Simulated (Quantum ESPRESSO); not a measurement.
A run of Quantum ESPRESSO 7.5 is set up as follows.

Contents of pw.in:

```
&CONTROL
  calculation = 'scf'
  prefix = 'pwscf'
  outdir = './tmp'
  pseudo_dir = './pseudo'
  tprnfor = .true.
  tstress = .true.
  disk_io = 'nowf'
/
&SYSTEM
  ibrav = 0
  A = 4.5261823
  nat = 4
  ntyp = 2
  ecutwfc = 56
  ecutrho = 448
  nbnd = 28
  occupations = 'smearing'
  smearing = 'fd'
  degauss = 0.00367493
/
&ELECTRONS
  conv_thr = 8d-10
  electron_maxstep = 120
  mixing_beta = 0.3
/
ATOMIC_SPECIES
W    183.8400 w_pbesol_v1.2.uspp.F.UPF
B     10.8100 b_pbesol_v1.4.uspp.F.UPF
CELL_PARAMETERS alat
   0.3492802444   -0.9370183079    0.0000000000
   0.3492802444    0.9370183079    0.0000000000
   0.0000000000    0.0000000000    0.6838271848
ATOMIC_POSITIONS alat
W      0.3492802444    0.6660049337    0.1709567962
W      0.3492802444   -0.6660049337    0.5128703886
B      0.3492802444    0.1143571625    0.1709567962
B      0.3492802444   -0.1143571625    0.5128703886
K_POINTS automatic
9 9 9 0 0 0
HUBBARD {atomic}
U W-5d 6.0
```

Potentials or basis: GBRV 1.5 PBEsol.

Run with:

```console
$ OMP_NUM_THREADS=1 mpirun -n 2 pw.x -nk 2 -in pw.in > pw.out
```

Task: Predict the largest force.

Result: 0.351 eV/Å.

Task: What does it give for the pressure?

Result: -18.2 GPa.

Task: Predict the band gap on the k mesh.

Result: None (metal or under the smearing width).

Eigenvalues of the final occupation matrices:
| site | spin | trace | eigenvalues |
| --- | --- | --- | --- |
| W 1 5d | each | 3.52 | 0.62 0.65 0.73 0.75 0.77 |
| W 2 5d | each | 3.52 | 0.62 0.65 0.73 0.75 0.77 |

Caveat: U without spin polarisation on a metal has little footing; the U is typed as a test and isn't derived for this compound. Spin-orbit coupling is left out, which matters for the levels of W.

Timing: the PBEsol+U single point behind this (4 atoms in its input) took 89 s on 2 MPI ranks of Arm Neoverse V2. The host was shared, so the time is rough.
